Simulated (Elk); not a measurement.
# CrPdO₂ (R-3m): Fourier components of the computed spin density

```
Cr Pd O
1.0
     1.47206    0.84989    6.01940
    -1.47206    0.84989    6.01940
     0.00000   -1.69978    6.01940
Cr Pd O
1 1 2
Direct
  0.50000 0.50000 0.50000
  0.00000 0.00000 0.00000
  0.88867 0.88867 0.88867
  0.11133 0.11133 0.11133
```

The source of the geometry is a structure from the Materials Project; atoms and cell stay fixed.

Settings: PBE, 9×9×9 k mesh, Fermi–Dirac smearing of 0.05 eV. Elk is version 11.2.3 with local patches, all-electron APW+lo. Site moments are integrated in spheres about the atoms. Seed fields start moments on Cr1↑.

Site moments (μB): Cr1 2.48, Pd2 0.03, O3 0.00, O4 0.00. Cell moment 2.89 μB.

F_M is the Fourier component of the spin density over the cell (no orbital part, no thermal factor), F_c that of the electron density; indices refer to the reciprocal vectors of the cell shown.

```csv
h k l,equivalent reflections,sin θ/λ (1/Å),size of F_M (μB/cell),size of F_c (e/cell)
0 0 0,1,0.000,2.890,86.00
1 1 1,2,0.083,2.545,13.88
2 2 2,2,0.166,1.990,51.99
0 0 -1,6,0.198,1.788,27.97
0 1 1,6,0.204,1.761,56.46
-1 -1 -2,6,0.225,1.606,42.39
2 2 1,6,0.240,1.377,8.37
3 3 3,2,0.249,1.383,27.92
2 2 3,6,0.276,1.218,18.94
-3 -2 -3,6,0.296,0.954,53.30
4 4 4,2,0.332,0.912,39.99
-3 -4 -3,6,0.339,?,48.95
0 1 -1,6,0.340,0.875,50.47
-1 0 -2,12,0.350,0.774,12.06
-3 -4 -4,6,0.362,0.631,?
1 2 3,12,0.378,0.618,37.53
1 -1 1,6,0.393,0.569,19.50
2 0 0,6,0.396,0.648,?
-2 0 -2,6,0.408,0.466,33.30
5 4 4,6,0.410,0.548,9.16
-5 -5 -5,2,0.415,0.588,11.87
3 1 1,6,0.416,0.601,9.14
4 2 3,12,0.421,0.441,20.22
-5 -5 -4,6,0.434,0.418,32.27
-3 -3 -1,6,0.437,0.299,15.23
2 2 4,6,0.450,0.484,40.53
4 3 5,12,0.475,0.282,32.72
4 4 2,6,0.480,0.143,38.64
-6 -5 -5,6,0.484,0.356,35.76
-3 -3 -5,6,0.497,0.364,14.31
6 6 6,2,0.498,0.392,38.71
-6 -5 -6,6,0.510,0.272,16.97
2 -1 0,12,0.520,0.292,16.48
1 -1 -2,12,0.522,0.262,33.71
3 0 1,12,0.531,0.292,28.51
5 3 5,6,0.532,0.017,9.20
```

Problem. What belongs in the row "2 0 0", column "size of F_c (e/cell)"?

Solution. 40.48.

Problem. What belongs in the row "-3 -4 -4", column "size of F_c (e/cell)"?

Solution. 16.56.

Problem. Fill in "size of F_M (μB/cell)" for the row "-3 -4 -3".

Solution. 0.833.

Problem. One atom carries nearly all of the moment. What form factor |F_M|/|F_M(000)| does (-1 -1 -2) give?

Solution. 0.56 at sin θ/λ = 0.225 1/Å.

Elk makes no search for lower states. These are results for the start and cell typed. The real compound can order otherwise, in a larger cell, or not at all, since semilocal functionals at zero temperature often overstate magnetism.

Run time: the Elk run behind this (4 atoms in its input) took 6.6 min of wall time on 2 threads of Arm Neoverse V2. Launch command: `OMP_NUM_THREADS=2 elk`. The host was shared, so the time is rough.
